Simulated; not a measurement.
# Bands of CaSi

```
Ca Si
1.0
     2.27748   -5.34567    0.00000
     2.27748    5.34567    0.00000
     0.00000    0.00000    3.90540
Ca Si
2 2
Direct
  0.13851 0.86149 0.75000
  0.86149 0.13851 0.25000
  0.43155 0.56845 0.75000
  0.56845 0.43155 0.25000
```

Atoms are numbered in the order listed.

Structure from Materials Project entry mp-1563 (possibly hypothetical), not relaxed further.

Computed with DFT, PBEsol, all-electron LAPW, scalar-relativistic.

Numerical set-up: a Γ-centred 9×9×9 k mesh, Fermi–Dirac smearing of 0.05 eV, basis error target 1 meV/atom, no spin polarisation.

Points in fractions of the reciprocal vectors of this cell: Γ (0, 0, 0), Y (-0.5, 0.5, 0), C0 (-0.295, 0.705, 0), Σ0 (0.295, 0.295, 0), Z (0, 0, 0.5), A0 (0.295, 0.295, 0.5), E0 (-0.295, 0.705, 0.5), T (-0.5, 0.5, 0.5). The path joins them by straight lines in the order Γ–Y–C0–Σ0–Γ–Z–A0–E0–T; legs that retrace an earlier one aren't tabulated. Energies are in eV from the Fermi level.

(1) Metal or insulator at this level of theory?

(2) Tabulate bands 24 to 31, counted from the lowest band of the run, along the path.

Answers

(1) No gap opens: metallic or semimetallic.

(2) 
```
k (1/Å)  point  band 24  band 25  band 26  band 27  band 28  band 29  band 30  band 31
   0.00      Γ    -5.21    -2.58    -2.31    -1.82    -0.33     0.79     0.93     2.77
   0.15           -5.37    -2.33    -2.30    -1.83    -0.28     0.64     1.00     2.72
   0.29           -5.70    -2.27    -1.85    -1.77    -0.23     0.40     1.22     2.70
   0.44           -5.98    -2.23    -1.87    -1.17    -0.28     0.25     1.57     2.44
   0.59      Y    -6.08    -2.22    -1.87    -0.88    -0.18     0.01     1.94     2.22
   0.73           -6.02    -2.53    -1.89    -0.90     0.07     0.10     1.41     1.98
   0.87           -5.83    -3.13    -1.94    -0.97     0.11     0.62     0.62     2.14
   1.01           -5.55    -3.71    -1.99    -1.07    -0.50     0.71     1.11     1.99
   1.15     C0    -5.23    -4.12    -2.03    -1.21    -1.11     1.01     1.55     1.81
   1.31           -5.14    -4.11    -2.03    -1.83    -0.83     1.08     1.60     1.73
   1.47           -5.14    -3.99    -2.16    -2.03    -0.71     1.09     1.57     1.67
   1.63           -5.14    -4.11    -2.03    -1.83    -0.83     1.08     1.60     1.73
   1.79     Σ0    -5.23    -4.12    -2.03    -1.21    -1.11     1.01     1.55     1.81
   1.99           -4.91    -4.29    -2.02    -1.49    -1.42     1.07     1.79     2.24
   2.20           -4.94    -3.93    -1.95    -1.64    -1.11     0.70     2.08     2.20
   2.40           -5.13    -3.22    -1.92    -1.86    -0.47     0.58     1.23     2.49
   2.61      Γ    -5.21    -2.58    -2.31    -1.82    -0.33     0.79     0.93     2.77
   2.81           -5.24    -2.77    -2.45    -2.25     0.57     0.57     0.80     2.46
   3.01           -5.68    -3.49    -2.14    -2.06    -0.11     0.37     1.18     1.91
   3.21           -6.77    -3.20    -1.95    -1.75    -0.77    -0.37     0.55     2.22
   3.41      Z    -7.91    -2.49    -2.49    -1.33    -1.33    -0.17    -0.17     2.72
   3.61           -7.88    -2.48    -2.48    -1.53    -1.53    -0.05    -0.05     2.77
   3.82           -7.80    -2.50    -2.50    -1.90    -1.90     0.24     0.24     2.65
   4.02           -7.72    -2.63    -2.63    -2.11    -2.11     0.50     0.50     2.82
   4.23     A0    -7.68    -2.90    -2.90    -2.03    -2.03     0.70     0.70     2.94
   4.38           -7.69    -2.80    -2.80    -2.05    -2.05     0.50     0.50     3.27
   4.54           -7.70    -2.77    -2.77    -2.02    -2.02     0.36     0.36     3.28
   4.70           -7.69    -2.80    -2.80    -2.05    -2.05     0.50     0.50     3.27
   4.86     E0    -7.68    -2.90    -2.90    -2.03    -2.03     0.70     0.70     2.94
   5.01           -7.69    -3.09    -3.09    -1.83    -1.83     0.95     0.95     2.35
   5.15           -7.71    -3.26    -3.26    -1.54    -1.54     1.33     1.33     1.79
   5.29           -7.73    -3.37    -3.37    -1.25    -1.25     1.31     1.31     1.86
   5.43      T    -7.74    -3.41    -3.41    -1.11    -1.11     1.12     1.12     2.43
```

Cost: the run behind this (4 atoms in its input) took 63 s of wall time on one thread (processor not recorded). The program was a development build.
